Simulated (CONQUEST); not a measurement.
Crystal: GeSe.

```
Se Ge
1.0
     3.82000    0.00000    0.00000
     0.00000    4.38000    0.00000
     0.00000    0.00000   10.79000
Se Ge
4 4
Direct
  0.25738 0.50945 0.14429
  0.24965 0.99825 0.64440
  0.74077 0.00189 0.34970
  0.74619 0.48771 0.84708
  0.25006 0.11325 0.87801
  0.25097 0.39055 0.37794
  0.76046 0.61234 0.61839
  0.75127 0.89092 0.12025
```

The cell isn't the ideal one: atoms moved at random, drawn with an rms of 0.05 Å.

Base run:

| Item | Value |
| --- | --- |
| Program | CONQUEST 1.3 |
| Functional | PBE |
| Potentials or basis | PseudoDojo NC PBE, SZ, grid cutoff 120 Ha |
| k mesh | 7 × 6 × 3 |
| Occupations | fermi-dirac, width 0.05 eV |
| Spin | no spin polarisation |

Its results: band gap on the k mesh 0.80 eV, direct; pressure 14.7 GPa; largest force 2.301 eV/Å.

Question: The run is repeated on the same cell with these changes: potentials or basis from PseudoDojo NC PBE, SZ, grid cutoff 120 Ha to PseudoDojo NC PBE, DZP, grid cutoff 300 Ha. What comes out?

Answer: Band gap on the k mesh 0.69 eV, indirect (least direct gap 0.74 eV); pressure 5.2 GPa; largest force 0.806 eV/Å.

Caveats: an odd mesh through Γ misses points on the zone boundary, where band edges often lie; the basis of atomic orbitals isn't converged, which shifts pressures, moduli and gaps; the atomic basis is small (some runs).

Run times: of two timed runs behind this (PBE single point), the shorter took 28 s of wall time and the longer 4.7 min, on one thread of AMD EPYC 7R43 (Zen 3) or Intel Xeon 6975P-C (Granite Rapids). Launch command of the longer: `OMP_NUM_THREADS=1 Conquest`. The hosts were shared with other jobs, which can slow a run.
